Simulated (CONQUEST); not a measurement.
Crystal: TaS2.

```xyz
6
Lattice="3.3500 0.0000 0.0000 0.0000 5.8024 0.0000 0.0000 0.0000 5.8600" Properties=species:S:1:pos:R:3 pbc="T T T"
Ta    1.6691    2.9131    5.8476
Ta    3.3441    0.0120    5.8476
S     1.6722    4.8334    1.4736
S     3.3472    1.9323    1.4736
S     0.0073    3.8431    4.4195
S     1.6823    0.9419    4.4195
```

The cell isn't the ideal one: atoms moved at random, drawn with an rms of 0.05 Å.

Base run:

- Program: CONQUEST 1.3
- Functional: PBE
- Potentials or basis: PseudoDojo NC PBE, DZP, multi-site functions of range 12 bohr, grid cutoff 120 Ha
- k mesh: 8 × 5 × 5
- Occupations: fermi-dirac, width 0.05 eV
- Spin: no spin polarisation

Its results: band gap on the k mesh none (metal or under the smearing width); pressure 11.0 GPa; largest force 2.024 eV/Å.

Problem. After a change of settings the same cell gave: band gap on the k mesh none (metal or under the smearing width); pressure 12.2 GPa; largest force 2.186 eV/Å. Which change was it?
A. potentials or basis from PseudoDojo NC PBE, DZP, multi-site functions of range 12 bohr, grid cutoff 120 Ha to PseudoDojo NC PBE, DZP, multi-site functions of range 3 bohr, grid cutoff 120 Ha
B. potentials or basis from PseudoDojo NC PBE, DZP, multi-site functions of range 12 bohr, grid cutoff 120 Ha to PseudoDojo NC PBE, DZP, multi-site functions of range 10 bohr, grid cutoff 120 Ha
C. potentials or basis from PseudoDojo NC PBE, DZP, multi-site functions of range 12 bohr, grid cutoff 120 Ha to PseudoDojo NC PBE, DZP, multi-site functions of range 6.5 bohr, grid cutoff 120 Ha

Solution. C.

Caveats: multi-site functions contract the basis, which raises the energy a little and makes forces and stress less exact; the basis of atomic orbitals isn't converged, which shifts pressures, moduli and gaps.

Run times: 6 timed runs behind this (PBE single point) needed 61 s to 3.6 min of wall time each (median 90 s), on one thread of Intel Xeon Platinum 8488C (Sapphire Rapids). Launch command: `Conquest`. The hosts were shared, so the times are rough.
